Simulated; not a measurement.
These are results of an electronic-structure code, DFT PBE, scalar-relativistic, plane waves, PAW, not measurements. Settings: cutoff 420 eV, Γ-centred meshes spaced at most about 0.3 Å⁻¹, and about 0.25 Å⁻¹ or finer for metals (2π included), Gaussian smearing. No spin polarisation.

All energies are static (0 K, no zero-point motion).

Compare these two cells of Ti2AlN, each relaxed at this level.

A.

Space group R-3m:H (No. 166). a = 4.732 Å, b = 4.732 Å, c = 9.279 Å, α = 90.00°, β = 90.00°, γ = 120.00°
```tsv
atom	site	symmetry	x	y	z
Ti	6c	3m	0.3333	0.6667	0.3744
Al	3a	-3m	0.0000	0.0000	0.0000
N	3b	-3m	0.3333	0.6667	0.1667
```

B.

Space group P6/mmm (No. 191). a = 4.211 Å, b = 4.211 Å, c = 3.609 Å, α = 90.00°, β = 90.00°, γ = 120.00°
```csv
atom,site,symmetry,x,y,z
Ti,2d,-6m2,0.3333,0.6667,0.5000
Al,1a,6/mmm,0.0000,0.0000,0.0000
N,1b,6/mmm,0.0000,0.0000,0.5000
```

Question: Which form is favoured at zero pressure, and by what margin per atom?

Answer: A is lower, by 38 meV/atom. A has space group R-3m (No. 166), 15.0 Å³/atom and no gap on its mesh; B has space group P6/mmm (No. 191), 13.9 Å³/atom and no gap. Counting Al or Ti atoms around N (for each partner element, those within 1.25 times its shortest distance or 1.15 times the sum of covalent radii, where it is the nearest in units of that sum or under 1.3), A has N 2 and B has N 8. The lower one is the more open, so pressure narrows the difference. Even the lower one lies +0.07 eV/atom against the reference forms of the elements (uncorrected), a margin that errors in the energy of the gaseous reference can exceed. Both come from invented guesses. The lowest form computed isn't among them: it has the MAX phase (211) type, space group P6_3/mmc (No. 194), 13.2 Å³/atom, is reached from a Materials Project cell and lies 1.25 eV/atom below the best shown.

Cells relaxed within their symmetry can be saddle points. Some candidate types were left out of the draw beforehand, so a known form may be missing.
